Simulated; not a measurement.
VPt3:

```
Pt V
1.0
     3.87000    0.00000    0.00000
     0.00000    3.87000    0.00000
     0.00000    0.00000    3.87000
Pt V
3 1
Cartesian
  1.9350 1.9350 0.0000
  1.9350 0.0000 1.9350
  0.0000 1.9350 1.9350
  0.0000 0.0000 0.0000
```

```yaml
Program: an electronic-structure code
Task: single point
Functional: PBE
Potentials_or_basis: built-in PAW
Cutoff: "420 eV (not typed: the program's choice for these potentials)"
k_mesh: 7 × 7 × 7
Occupations: fermi-dirac, width 0.05 eV
Spin: collinear spin, ferromagnetic start
Starting_moments: "[0.0, 0.0, 0.0, 2.0] μB"
```

On this cell: pressure 10.1 GPa; largest force zero by symmetry; net moment 1.29 μB per cell; site moments Pt -0.08; V +1.42 μB; band gap on the k mesh none (metal or under the smearing width).

The same run follows on a disturbed copy (atoms moved at random, drawn with an rms of 0.05 Å):

```
Pt V
1.0
     3.87000    0.00000    0.00000
     0.00000    3.87000    0.00000
     0.00000    0.00000    3.87000
Pt V
3 1
Direct
  0.49797 0.48954 0.00663
  0.50117 0.00269 0.49402
  0.00087 0.49440 0.50208
  0.00227 0.99713 0.98957
```

**Question.** What changes?

**Answer.** The energy (extrapolated to zero smearing) moves by +8.4 meV/atom; pressure 10.5 GPa; largest force 0.796 eV/Å; net moment 1.29 μB per cell; site moments Pt -0.08; V +1.40 μB; band gap on the k mesh none (metal or under the smearing width).

Forces in eV/Å, atoms in the order of the input:
```
Pt   0.126  0.482 -0.620
Pt   0.005 -0.699  0.349
Pt  -0.074  0.288  0.033
V   -0.057 -0.071  0.239
```

Stress tensor (GPa, compression positive):
```
10.18  0.03 -0.03
 0.03 10.61 -0.42
-0.03 -0.42 10.63
```

Cost: of two timed runs behind this (PBE single point; inputs of 4 atoms), the shorter took 4.1 s of wall time and the longer 73 s, on 2 threads of Arm Neoverse V1. Launch command: `dft run input.yaml --threads 2 --pin off --max-ram 5120MiB --backend cpu --events-out ev --progress --plain --runs-dir out`. The hosts were shared, and the program was a development build.
